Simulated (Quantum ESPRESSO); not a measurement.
Write the native input for Quantum ESPRESSO 7.5 that does the following.

| Quantity | Value |
| --- | --- |
| Task | single point |
| Functional | PBE |
| Potentials or basis | SPMS 1.0 PBE |
| Cutoff | 952 eV |
| Density cutoff | 3810 eV |
| k mesh | 6 × 6 × 6, shifted |
| Occupations | fermi-dirac, width 0.05 eV |
| Spin | no spin polarisation |
| Mixing beta | 0.5 |
| Most SCF iterations | 120 |
| SCF threshold | 4e-10 Ry |

Crystal: SiC (Moissanite 3C).

```
CELL_PARAMETERS angstrom
0.00000 2.17900 2.17900
2.17900 0.00000 2.17900
2.17900 2.17900 0.00000
ATOMIC_POSITIONS crystal
Si 0.00000 0.00000 0.00000
C 0.75000 0.75000 0.75000
```

The input as run:

pw.in

```
&CONTROL
  calculation = 'scf'
  prefix = 'pwscf'
  outdir = './tmp'
  pseudo_dir = './pseudo'
  tprnfor = .true.
  tstress = .true.
  disk_io = 'nowf'
/
&SYSTEM
  ibrav = 0
  nat = 2
  ntyp = 2
  ecutwfc = 70
  nbnd = 9
  occupations = 'smearing'
  smearing = 'fd'
  degauss = 0.00367493
/
&ELECTRONS
  conv_thr = 4d-10
  electron_maxstep = 120
  mixing_beta = 0.5
/
ATOMIC_SPECIES
Si    28.0850 14_Si_4_1.9_1.9_pbe_n_v1.0.upf
C     12.0110 06_C_4_1.2_1.2_pbe_n_v1.0.upf
CELL_PARAMETERS angstrom
   0.0000000000    2.1790000000    2.1790000000
   2.1790000000    0.0000000000    2.1790000000
   2.1790000000    2.1790000000    0.0000000000
ATOMIC_POSITIONS crystal
Si     0.0000000000    0.0000000000    0.0000000000
C      0.7500000000    0.7500000000    0.7500000000
K_POINTS automatic
6 6 6 1 1 1
```

Potentials or basis: SPMS 1.0 PBE.

Launch:

```sh
$ OMP_NUM_THREADS=1 pw.x -in pw.in > pw.out
```

Wall time 4 s on 1 thread of Arm Neoverse V1, with other jobs on the host, peak memory 0.05 GiB.
